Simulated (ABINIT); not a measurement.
The system is HfB.

```
Hf B
1.0
     0.00000    2.31000    2.31000
     2.31000    0.00000    2.31000
     2.31000    2.31000    0.00000
Hf B
1 1
Direct
  0.50000 0.50000 0.50000
  0.00000 0.00000 0.00000
```

- Program: ABINIT 10.8.3 (patched build)
- Task: single point
- Functional: PBE
- Potentials or basis: JTH PAW PBE v2.0
- Cutoff: 517 eV
- k mesh: 10 × 10 × 10
- Occupations: fermi-dirac, width 0.05 eV
- Spin: no spin polarisation

On this cell: pressure 30.8 GPa; largest force zero by symmetry; band gap on the k mesh none (metal or under the smearing width).

The same run follows on a disturbed copy (atoms moved at random, drawn with an rms of 0.05 Å):

```
Hf B
1.0
     0.00000    2.31000    2.31000
     2.31000    0.00000    2.31000
     2.31000    2.31000    0.00000
Hf B
1 1
Direct
  0.49679 0.51141 0.50846
  0.99035 0.99461 0.99282
```

**Question.** What changes?

**Answer.** The energy (extrapolated to zero smearing) moves by +30.1 meV/atom; pressure 31.6 GPa; largest force 1.176 eV/Å; band gap on the k mesh none (metal or under the smearing width).

Forces in eV/Å, atoms in the order of the input:
```
Hf  -0.840 -0.566 -0.597
B    0.840  0.566  0.597
```

Stress tensor (GPa, compression positive):
```
32.17 -0.54 -0.57
-0.54 31.25 -0.38
-0.57 -0.38 31.34
```

Caveats: the pressure on the cell as given is tens of GPa (some runs).

Of two timed runs behind this (PBE single point; inputs of 2 atoms), the shorter needed 7.9 s of wall time and the longer 59 s, on one thread of AMD EPYC 9R45 (Zen 5). Launch command: `abinit run.abi > log 2>&1`. The hosts were shared with other jobs, which can slow a run.
